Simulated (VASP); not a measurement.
# BP (P6_3mc) in VASP: a series of runs

One crystal, BP, is run at these levels: PBE; tasks: single point.

All numbers are computed with VASP 6.6.1; they aren't measurements. Logs are shortened: lines on timing, memory, paths and dates and some standing lists are left out, and cuts for length are marked.

## 1. The structure

It takes space group P6_3mc (No. 186, hexagonal). Conventional cell: a = 3.200 Å, b = 3.200 Å, c = 5.465 Å, α = 90.00°, β = 90.00°, γ = 120.00°. B (site symmetry 3m) is surrounded by 4 P at 1.97 to 2.04 Å. P (site symmetry 3m) is surrounded by 4 B at 1.97 to 2.04 Å.

Measurements of this composition are mostly on another form, of space group No. 216.

## 2. Single point, PBE

The input, INCAR:

```
PREC = Accurate
ENCUT = 520
EDIFF = 1E-6
ISMEAR = 0
SIGMA = 0.02
LREAL = False
LASPH = True
NELM = 100
ALGO = Fast
ISIF = 2
LWAVE = False
LCHARG = True
GGA = PE
LELF = True
LVHAR = True
NBANDS = 16
```

The input, KPOINTS:

```
regular mesh
0
Gamma
  12 12 6
```

The input, POSCAR:

```
BP
1.0
    3.1997435289      0.0000000000      0.0000000000
   -1.5998717645      2.7710591816      0.0000000000
    0.0000000000      0.0000000000      5.4647844294
B P
2 2
Direct
    0.6666666667      0.3333333333      0.5010958822
    0.3333333333      0.6666666667      0.0010958822
    0.6666666667      0.3333333333      0.8739041178
    0.3333333333      0.6666666667      0.3739041178
```

Potentials or basis: VASP PAW PBE potentials, release 64 (B, P).

Launch:

```sh
$ cat potpaw_PBE.64/B/POTCAR potpaw_PBE.64/P/POTCAR > POTCAR
$ mpirun -np 1 vasp_std > vasp.out
```

OUTCAR:

```text
PREC = Accurate
   ENCUT = 520
   EDIFF = 1E-6
   ISMEAR = 0
   LREAL = False
   LASPH = True
   NELM = 100
   ISIF = 2
   GGA = PE

 ion  position               nearest neighbor table
   1  0.667  0.333  0.501-   4 1.97   4 1.97   4 1.97   3 2.04
   2  0.333  0.667  0.001-   3 1.97   3 1.97   3 1.97   4 2.04
   3  0.667  0.333  0.874-   2 1.97   2 1.97   2 1.97   1 2.04
   4  0.333  0.667  0.374-   1 1.97   1 1.97   1 1.97   2 2.04

  LATTYP: Found a hexagonal cell.
 ALAT       =     3.1997435289
 C/A-ratio  =     1.7078820162

  Lattice vectors:

 A1 = (   3.1997435289,   0.0000000000,   0.0000000000)
 A2 = (  -1.5998717645,   2.7710591816,   0.0000000000)
 A3 = (   0.0000000000,   0.0000000000,   5.4647844294)

Analysis of symmetry for initial positions (statically):
=====================================================================
 Subroutine PRICEL returns:
 Original cell was already a primitive cell.

 Routine SETGRP: Setting up the symmetry group for a
 hexagonal supercell.

 Subroutine GETGRP returns: Found 12 space group operations
 (whereof  6 operations were pure point group operations)
 out of a pool of 24 trial point group operations.

The static configuration has the point symmetry C_3v.
 The point group associated with its full space group is C_6v.

Analysis of symmetry for dynamics (positions and initial velocities):
=====================================================================
 Subroutine PRICEL returns:
 Original cell was already a primitive cell.

 Routine SETGRP: Setting up the symmetry group for a
 hexagonal supercell.

 Subroutine GETGRP returns: Found 12 space group operations
 (whereof  6 operations were pure point group operations)
 out of a pool of 24 trial point group operations.

The dynamic configuration has the point symmetry C_3v.
 The point group associated with its full space group is C_6v.

 Subroutine INISYM returns: Found 12 space group operations
 (whereof  6 operations are pure point group operations),
 and found     1 'primitive' translations

----------------------------------------------------------------------------------------

                                     Primitive cell

  volume of cell :      48.4545

  direct lattice vectors                    reciprocal lattice vectors
     3.199743529  0.000000000  0.000000000     0.312525048  0.180436421  0.000000000
    -1.599871765  2.771059182  0.000000000     0.000000000  0.360872841  0.000000000
     0.000000000  0.000000000  5.464784429     0.000000000  0.000000000  0.182989835

  length of vectors
     3.199743529  3.199743529  5.464784429     0.360872841  0.360872841  0.182989835

  position of ions in fractional coordinates (direct lattice)
     0.666666667  0.333333333  0.501095882
     0.333333333  0.666666667  0.001095882
     0.666666667  0.333333333  0.873904118
     0.333333333  0.666666667  0.373904118

  ion indices of the primitive-cell ions
   primitive index   ion index
                 1           1
                 2           2
                 3           3
                 4           4

----------------------------------------------------------------------------------------

 KPOINTS: regular mesh

Automatic generation of k-mesh.
 Grid dimensions read from file:
 generate k-points for:   12   12    6

 Generating k-lattice:

  Cartesian coordinates                     Fractional coordinates (reciprocal lattice)
     0.026043754  0.015036368  0.000000000     0.083333333  0.000000000  0.000000000
     0.000000000  0.030072737  0.000000000     0.000000000  0.083333333  0.000000000
     0.000000000  0.000000000  0.030498306     0.000000000  0.000000000  0.166666667

  Length of vectors
     0.030072737  0.030072737  0.030498306

  Shift w.r.t. Gamma in fractional coordinates (k-lattice)
     0.000000000  0.000000000  0.000000000

 Subroutine IBZKPT returns following result:
 ===========================================

 Found     76 irreducible k-points:

 Following reciprocal coordinates:
            Coordinates               Weight
  0.000000  0.000000  0.000000      1.000000
  0.083333 -0.000000  0.000000      6.000000
  0.166667  0.000000  0.000000      6.000000
  0.250000 -0.000000  0.000000      6.000000
  0.333333 -0.000000  0.000000      6.000000
  0.416667  0.000000  0.000000      6.000000
[... 16 lines left out ...]
  0.250000 -0.000000  0.166667     12.000000
  0.333333 -0.000000  0.166667     12.000000
 [... further k-points ...]
   k-points           NKPTS =     76   k-points in BZ     NKDIM =     76   number of bands    NBANDS=     16
   number of dos      NEDOS =    301   number of ions     NIONS =      4
   total plane-waves  NPLWV =  24192
   dimension x,y,z NGX =    24 NGY =   24 NGZ =   42
   dimension x,y,z NGXF=    48 NGYF=   48 NGZF=   84
   ions per type =               2   2
   NGX,Y,Z   is equivalent  to a cutoff of  12.47, 12.47, 12.78 a.u.
   NGXF,Y,Z  is equivalent  to a cutoff of  24.94, 24.94, 25.55 a.u.
 SYSTEM =  unknown system
   PREC   = accura    normal or accurate (medium, high low for compatibility)
   ISTART =      0    job   : 0-new  1-cont  2-samecut
   ICHARG =      2    charge: 1-file 2-atom 10-const
   ISPIN  =      1    spin polarized calculation?
   LNONCOLLINEAR =      F non collinear calculations
   LSORBIT =      F    spin-orbit coupling
   LASPH  =      T    aspherical Exc in radial PAW
   ENCUT  =  520.0 eV  38.22 Ry    6.18 a.u.   5.95  5.95 10.16*2*pi/ulx,y,z
   NELM   =    100;   NELMIN=  2; NELMDL= -5     # of ELM steps
   EDIFF  = 0.1E-05   stopping-criterion for ELM
   LREAL  =      F    real-space projection
   EDIFFG = 0.1E-04   stopping-criterion for IOM
   NSW    =      0    number of steps for IOM
   IBRION =     -1    ionic relax: 0-MD 1-quasi-New 2-CG
   NFREE  =      0    steps in history (QN), initial steepest desc. (CG)
   ISIF   =      2    stress and relaxation
   ISYM   =      2    0-nonsym 1-usesym 2-fastsym
   POTIM  = 0.5000    time-step for ionic-motion
   TEBEG  =    0.0;   TEEND  =   0.0 temperature during run
   PSTRESS=    0.0 pullay stress
   NELECT =      16.0000    total number of electrons
   NUPDOWN=      -1.0000    fix difference up-down
   EMIN   =  10.00;   EMAX   =-10.00  energy-range for DOS
   EFERMI =   0.00;   METHOD = LEGACY
   ISMEAR =     0;   SIGMA  =   0.02  broadening in eV -4-tet -1-fermi 0-gaus
   EFERMI_NEDOS =   21; number of points for ismear=-14 and -15
   IALGO  =     68    algorithm
   IMIX   =      4    mixing-type and parameters
     AMIX     =   0.40;   BMIX     =  1.00
     AMIX_MAG =   1.60;   BMIX_MAG =  1.00
  volume/ion in A,a.u.               =      12.11        81.75
  Fermi-wavevector in a.u.,A,eV,Ry     =   1.131541  2.138302 17.420685  1.280384
  Thomas-Fermi vector in A             =   2.268240
   LORBIT       =      0    0 simple, 1 ext, 2 COOP (PROOUT), +10 PAW based schemes
   GGA     = PE    functional components
   LHFCALC =     F    Hartree Fock is set to
   AEXX    =    0.0000 exact exchange contribution
   IVDW    =     0    specifies the selected vdW correction
   LEPSILON=     F    determine dielectric tensor
   LRPA    =     F    only Hartree local field effects (RPA)
 non-spin polarized calculation
 RMM-DIIS sequential band-by-band and
 Gauss-broadening in eV      SIGMA  =   0.02
  energy-cutoff  :      520.00
  volume of cell :       48.45
 maximum number of plane-waves:      1335
 NGX is ok and might be reduce to    24
   NGX = 11   NGY = 11   NGZ = 21

 number of electron      16.0000001 magnetization

 Free energy of the ion-electron system (eV)
  ---------------------------------------------------
  ext. energy  EPLUGINS =         0.00000000
  ---------------------------------------------------
  free energy    TOTEN  =       -25.76135740 eV

  energy without entropy =      -25.76135740  energy(sigma->0) =      -25.76135740

 E-fermi :   7.4309     XC(G=0): -10.7512

 val. band max:        7.3250545110   @ k =   0.0000   0.0000   0.0000
 cond. band min:       8.4277901370   @ k =   0.3333   0.3333   0.0000
 fundamental gap:      1.1027356260
 Fermi energy:         7.4308644801

 k-point     1 :       0.0000    0.0000    0.0000
  band No.  band energies     occupation
      1      -8.1487      2.00000
      2      -5.2846      2.00000
      3      -1.7846      2.00000
      4       5.4594      2.00000
      5       5.4594      2.00000
      6       6.7530      2.00000
[... 8 lines left out ...]
     15      14.5417      0.00000
     16      16.7744      0.00000

 k-point     2 :       0.0833   -0.0000    0.0000
  band No.  band energies     occupation
      1      -8.0370      2.00000
      2      -5.1797      2.00000
      3      -1.6890      2.00000
      4       4.7218      2.00000
      5       5.2133      2.00000
      6       6.6117      2.00000
[... 8 lines left out ...]
     15      14.9847      0.00000
     16      15.8636      0.00000

 k-point     3 :       0.1667    0.0000    0.0000
  band No.  band energies     occupation
      1      -7.7043      2.00000
      2      -4.8705      2.00000
      3      -1.4131      2.00000
      4       3.1966      2.00000
      5       4.6694      2.00000
      6       5.3249      2.00000
[... 8 lines left out ...]
     15      14.7476      0.00000
     16      16.1358      0.00000

 k-point     4 :       0.2500   -0.0000    0.0000
  band No.  band energies     occupation
      1      -7.1597      2.00000
      2      -4.3802      2.00000
      3      -1.0171      2.00000
      4       1.5986      2.00000
      5       3.7243      2.00000
      6       4.0977      2.00000
[... 8 lines left out ...]
     15      15.7916      0.00000
     16      16.8005      0.00000

 k-point     5 :       0.3333   -0.0000    0.0000
  band No.  band energies     occupation
      1      -6.4264      2.00000
      2      -3.7897      2.00000
      3      -0.8719      2.00000
      4       0.5675      2.00000
      5       2.1567      2.00000
      6       3.6366      2.00000
[... 8 lines left out ...]
     15      16.4158      0.00000
     16      17.2040      0.00000

 k-point     6 :       0.4167    0.0000    0.0000
  band No.  band energies     occupation
      1      -5.5798      2.00000
      2      -3.4459      2.00000
      3      -1.3452      2.00000
      4       0.6935      2.00000
      5       0.9001      2.00000
      6       3.3443      2.00000
[... 8 lines left out ...]
     15      16.3500      0.00000
     16      18.3011      0.00000
[... 267 lines left out ...]
 k-point    21 :       0.0833   -0.0000    0.1667
  band No.  band energies     occupation
      1      -7.9241      2.00000
      2      -5.5791      2.00000
      3      -1.0773      2.00000
      4       4.8136      2.00000
      5       5.3030      2.00000
      6       5.6709      2.00000
[... 8 lines left out ...]
     15      15.0448      0.00000
     16      16.2966      0.00000

 k-point    22 :       0.1667    0.0000    0.1667
  band No.  band energies     occupation
      1      -7.5921      2.00000
      2      -5.2653      2.00000
      3      -0.8159      2.00000
      4       3.2994      2.00000
      5       4.7616      2.00000
      6       4.9170      2.00000
[... 8 lines left out ...]
     15      15.1601      0.00000
     16      16.0444      0.00000

 k-point    23 :       0.2500   -0.0000    0.1667
  band No.  band energies     occupation
      1      -7.0489      2.00000
      2      -4.7633      2.00000
      3      -0.4753      2.00000
      4       1.7413      2.00000
      5       3.3613      2.00000
      6       4.1918      2.00000
[... 8 lines left out ...]
     15      15.5320      0.00000
     16      16.4620      0.00000

 k-point    24 :       0.3333   -0.0000    0.1667
  band No.  band energies     occupation
      1      -6.3184      2.00000
      2      -4.1364      2.00000
      3      -0.6305      2.00000
      4       0.9553      2.00000
      5       1.8080      2.00000
      6       3.7318      2.00000
[... 8 lines left out ...]
     15      16.8340      0.00000
     16      17.6178      0.00000

 [... further k-points ...]
[... 5 lines left out ...]
  --------------------------------------------------------------------------------------
  -------------------------------------------------------------------------------------
  Total       -0.2361404     -0.2361404     -3.7640989      0.0000000      0.0000000      0.0000000
  in kB       -7.8081280     -7.8081280   -124.4622383      0.0000000      0.0000000      0.0000000
  external PRESSURE =     -46.6928315 kB  Pullay stress =       0.0000000 kB

 VOLUME and BASIS-vectors are now :
 -----------------------------------------------------------------------------
  energy-cutoff  :      520.00
  volume of cell :       48.45
      direct lattice vectors                 reciprocal lattice vectors
     3.199743529  0.000000000  0.000000000     0.312525048  0.180436421  0.000000000
    -1.599871765  2.771059182  0.000000000     0.000000000  0.360872841  0.000000000
     0.000000000  0.000000000  5.464784429     0.000000000  0.000000000  0.182989835

 POSITION                                       TOTAL-FORCE (eV/Angst)
 -----------------------------------------------------------------------------------
      1.59987      0.92369      2.73838        -0.000000      0.000000     -0.002629
     -0.00000      1.84737      0.00599         0.000000      0.000000     -0.002629
      1.59987      0.92369      4.77570        -0.000000      0.000000      0.002629
     -0.00000      1.84737      2.04331         0.000000     -0.000000      0.002629
 -----------------------------------------------------------------------------------
    total drift:                               -0.000000      0.000000      0.000067

  FREE ENERGIE OF THE ION-ELECTRON SYSTEM (eV)
  ---------------------------------------------------
  free  energy   TOTEN  =       -25.7613573994 eV

  energy  without entropy=      -25.7613573994  energy(sigma->0) =      -25.76135740
```

It took 75 s on 1 thread of AMD EPYC 7R43 (Zen 3), shared host; peak memory 0.14 GiB.

Results:

```yaml
Free_energy: -25.7614 eV
Pressure: -4.7 GPa
Band_gap_on_the_k_mesh: 1.10 eV, indirect (least direct gap 2.60 eV)
```

Forces on the atoms (eV/Å):
```
B    0.000  0.000 -0.003
B    0.000  0.000 -0.003
P    0.000  0.000  0.003
P    0.000  0.000  0.003
```

Levels at points of the mesh, in eV from the valence-band top:
| k point | band 4 | band 5 | band 6 | band 7 | band 8 | band 9 | band 10 | band 11 | band 12 | band 13 |
| --- | --- | --- | --- | --- | --- | --- | --- | --- | --- | --- |
| (0.00, 0.00, 0.00) | -1.87 | -1.87 | -0.57 | 0.00 | 0.00 | 2.60 | 2.91 | 2.91 | 3.43 | 5.65 |
| (0.50, 0.00, 0.00) | -7.30 | -6.17 | -4.08 | -4.05 | -2.07 | 1.41 | 3.64 | 4.55 | 4.59 | 5.63 |
| (0.00, 0.00, 0.50) | -5.35 | -1.12 | -1.12 | -1.12 | -1.12 | 3.81 | 3.81 | 4.21 | 4.21 | 4.21 |
| (0.50, 0.00, 0.50) | -8.83 | -3.39 | -3.39 | -3.27 | -3.27 | 2.12 | 2.12 | 2.57 | 2.57 | 7.57 |

## 3. Single point, PBE

This run uses another cell than the first one, of 11.64 Å³/atom, 0.961 times its volume.

The input, INCAR:

```
SYSTEM = BP
  PREC = Accurate
  ENCUT = 520
  EDIFF = 1E-7
  ISMEAR = 0
  SIGMA = 0.1
  LREAL = .False.
  LASPH = .True.
  NELM = 100
  ALGO = Fast
  ISIF = 2
  LWAVE = .False.
  LCHARG = .False.
  GGA = PE
  NBANDS = 16
```

The input, KPOINTS:

```
regular mesh
0
Gamma
  6 6 4
  0 0 0
```

The input, POSCAR:

```
BP
1.0
    3.1883156361      0.0000000000      0.0000000000
   -1.5941578181      2.7611623362      0.0000000000
    0.0000000000      0.0000000000      5.2900735300
B P
2 2
Direct
    0.6666666700      0.3333333300      0.5004073400
    0.3333333300      0.6666666700      0.0004073400
    0.6666666700      0.3333333300      0.8745926600
    0.3333333300      0.6666666700      0.3745926600
```

Potentials or basis: VASP PAW PBE potentials, release 64 (B, P).

Launch:

```sh
$ cat potpaw_PBE.64/B/POTCAR potpaw_PBE.64/P/POTCAR > POTCAR
$ mpirun -np 1 vasp_std > vasp.out
```

Wall time 24 s (1 thread of AMD EPYC 7R43 (Zen 3), shared host); peak memory 0.12 GiB.

The run converged. Its results:

```
Free energy            : -25.7959 eV
Pressure               : 1.5 GPa
Largest force          : 0.010 eV/Å
Band gap on the k mesh : 1.02 eV, indirect (least direct gap 2.74 eV)
```

Forces on the atoms (eV/Å):
```
B    0.000  0.000 -0.010
B    0.000  0.000 -0.010
P    0.000  0.000  0.010
P    0.000  0.000  0.010
```

Stress tensor (GPa, compression positive):
```
1.72 0.00 0.00
0.00 1.72 0.00
0.00 0.00 1.12
```

Levels at points of the mesh, in eV from the valence-band top:
```tsv
k point	band 4	band 5	band 6	band 7	band 8	band 9	band 10	band 11	band 12	band 13
(0.00, 0.00, 0.00)	-2.12	-2.12	-0.44	0.00	0.00	2.74	2.74	3.19	3.21	5.77
(0.50, 0.00, 0.00)	-7.28	-6.43	-4.36	-4.24	-2.08	1.18	3.76	4.47	4.73	6.41
(0.00, 0.00, 0.50)	-5.26	-1.29	-1.29	-1.29	-1.29	3.70	3.70	4.15	4.15	4.15
(0.50, 0.00, 0.50)	-9.05	-3.46	-3.46	-3.34	-3.34	2.17	2.17	2.69	2.69	7.81
```

A k mesh can miss the band edges. Expect the measured gap to be larger: semilocal functionals such as PBE lack the derivative discontinuity.

## 4. Single point, PBE (strain along c alone, the other axes held, atoms relaxed: +1.0 %)

The input, INCAR:

```
PREC = Accurate
ENCUT = 520
EDIFF = 1E-6
ISMEAR = 0
SIGMA = 0.02
LREAL = False
LASPH = True
NELM = 100
ALGO = Normal
ISIF = 2
LWAVE = False
LCHARG = False
GGA = PE
NBANDS = 16
```

The input, KPOINTS:

```
Automatic mesh
0
Gamma
  12 12 6
```

The input, POSCAR:

```
BP
1.0
    3.1997435289      0.0000000000      0.0000000000
   -1.5998717645      2.7710591816      0.0000000000
    0.0000000000      0.0000000000      5.3586721104
B P
2 2
Direct
    0.6666666667      0.3333333333      0.5006881755
    0.3333333333      0.6666666667      0.0006881755
    0.6666666667      0.3333333333      0.8743118245
    0.3333333333      0.6666666667      0.3743118245
```

Launch:

```sh
$ cat potpaw_PBE.64/B/POTCAR potpaw_PBE.64/P/POTCAR > POTCAR
$ mpirun -np 1 vasp_std > vasp.out
```

It took 66 s on 1 thread of AMD EPYC 7R43 (Zen 3), shared host; peak memory 0.15 GiB.

The run converged. Its results:

| Property | Result |
| --- | --- |
| Free energy | -25.8115 eV |
| Pressure | -1.8 GPa |
| Band gap on the k mesh | 1.08 eV, indirect (least direct gap 2.79 eV) |

Stress tensor (GPa, compression positive):
```
-0.44  0.00  0.00
 0.00 -0.44  0.00
 0.00  0.00 -4.59
```

Levels at points of the mesh, in eV from the valence-band top:
| k point | band 5 | band 6 | band 7 | band 8 | band 9 | band 10 | band 11 | band 12 |
| --- | --- | --- | --- | --- | --- | --- | --- | --- |
| (0.00, 0.00, 0.00) | -2.02 | -0.48 | 0.00 | 0.00 | 2.79 | 2.79 | 3.00 | 3.25 |
| (0.50, 0.00, 0.00) | -6.31 | -4.24 | -4.15 | -2.06 | 1.27 | 3.72 | 4.49 | 4.67 |
| (0.00, 0.00, 0.50) | -1.23 | -1.23 | -1.23 | -1.23 | 3.71 | 3.71 | 4.16 | 4.16 |
| (0.50, 0.00, 0.50) | -3.37 | -3.37 | -3.35 | -3.35 | 2.17 | 2.17 | 2.64 | 2.64 |

A k mesh can miss the band edges.

## 5. Summary

| cell | k mesh | smearing | gap on the mesh (eV) | pressure (GPa) |
| --- | --- | --- | --- | --- |
| P6_3mc, 12.11 Å³/atom | 12 × 12 × 6 | gaussian 0.02 eV | 1.10 | -4.7 |
| P6_3mc, 11.64 Å³/atom | 6 × 6 × 4 | gaussian 0.1 eV | 1.02 | 1.5 |
| strain along c alone, the other axes held, atoms relaxed: +1.0 % | 12 × 12 × 6 | gaussian 0.02 eV | 1.08 | -1.8 |

Alike in all rows: task single point; level PBE; potentials or basis VASP PAW PBE potentials, release 64 (B, P); no spin polarisation; cutoff (eV) 520.

Total energies depend on the potentials used, so only differences within one code and one set of settings carry meaning.
